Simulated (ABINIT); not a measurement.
The system is SnAu (Yuanjiangite).

```
Au Sn
1.0
     4.31400    0.00000    0.00000
    -2.15700    3.73603    0.00000
     0.00000    0.00000    5.51200
Au Sn
2 2
Direct
  0.00000 0.00000 0.50000
  0.00000 0.00000 0.00000
  0.66667 0.33333 0.75000
  0.33333 0.66667 0.25000
```

| Quantity | Value |
| --- | --- |
| Program | ABINIT 10.8.3 (patched build) |
| Task | single point |
| Functional | PBE |
| Potentials or basis | JTH PAW PBE v2.0 |
| Cutoff | 599 eV |
| k mesh | 7 × 7 × 5 |
| Occupations | fermi-dirac, width 0.05 eV |
| Spin | no spin polarisation |

On this cell: pressure 6.6 GPa; largest force under 0.003 eV/Å; band gap on the k mesh none (metal or under the smearing width).

The same run follows on a disturbed copy (atoms moved at random, drawn with an rms of 0.05 Å):

```xyz
4
Lattice="4.3140 0.0000 0.0000 -2.1570 3.7360 0.0000 0.0000 0.0000 5.5120" Properties=species:S:1:pos:R:3 pbc="T T T"
Au   -0.0114    0.0157    2.7666
Au    0.0217    0.0098   -0.0384
Sn    2.1198    1.2082    4.1282
Sn   -0.0060    2.4964    1.4096
```

Question: What does the disturbed cell give?

Answer: The energy (extrapolated to zero smearing) moves by +8.0 meV/atom; pressure 6.8 GPa; largest force 0.699 eV/Å; band gap on the k mesh none (metal or under the smearing width).

Forces in eV/Å, atoms in the order of the input:
```
Au  -0.125 -0.167 -0.509
Au  -0.209 -0.166  0.646
Sn   0.292  0.311  0.030
Sn   0.042  0.022 -0.167
```

Stress tensor (GPa, compression positive):
```
 6.67  0.46 -0.03
 0.46  5.59 -0.04
-0.03 -0.04  8.12
```

Of two timed runs behind this (PBE single point; inputs of 4 atoms), the shorter took 3.7 min of wall time and the longer 28 min, on one thread of Arm Neoverse V1. Launch command: `abinit run.abi > log 2>&1`. The hosts were shared with other jobs.
